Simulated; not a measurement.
## LaBi: equation of state with PBEsol

**What was measured.**

“Tuning the electronic and the crystalline structure of LaBi by pressure”, 2016, arxiv:1607.03560 reports, for a powder of LaBi: bulk modulus 52 ± 1 GPa.

The system is LaBi.

```
CELL_PARAMETERS angstrom
0.00000 3.28250 3.28250
3.28250 0.00000 3.28250
3.28250 3.28250 0.00000
ATOMIC_POSITIONS crystal
Bi 0.50000 0.50000 0.50000
La 0.00000 0.00000 0.00000
```

| Item | Value |
| --- | --- |
| Program | unnamed code |
| Task | equation of state |
| Functional | PBEsol |
| Potentials or basis | PseudoDojo standard |
| Cutoff | 1497 eV |
| Density cutoff | 5987 eV |
| k mesh | 7 × 7 × 7 |
| Occupations | fermi-dirac, width 0.05 eV |
| Spin | no spin polarisation |

- Equilibrium volume: 35.20 Å³/atom
- Bulk modulus: 53 GPa
- Pressure derivative of the bulk modulus: 4.3

Energy against volume, from the lowest point:
| volume (Å³/atom) | energy (meV/atom) |
| --- | --- |
| 33.246 | 19.78 |
| 33.954 | 7.71 |
| 34.661 | 1.30 |
| 35.368 | 0.00 |
| 36.076 | 3.29 |
| 36.783 | 10.70 |
| 37.490 | 21.81 |

All runs of the series together: 52 s on 2 threads of Arm Neoverse V1 (shared host).

A measured bulk modulus of LaBi is 52 GPa (powder; “Tuning the electronic and the crystalline structure of LaBi by pressure”, 2016, arxiv:1607.03560); the calculated 53 GPa misses it by +1.8 %. The fit is for a static lattice scaled at fixed shape and fixed fractional positions.
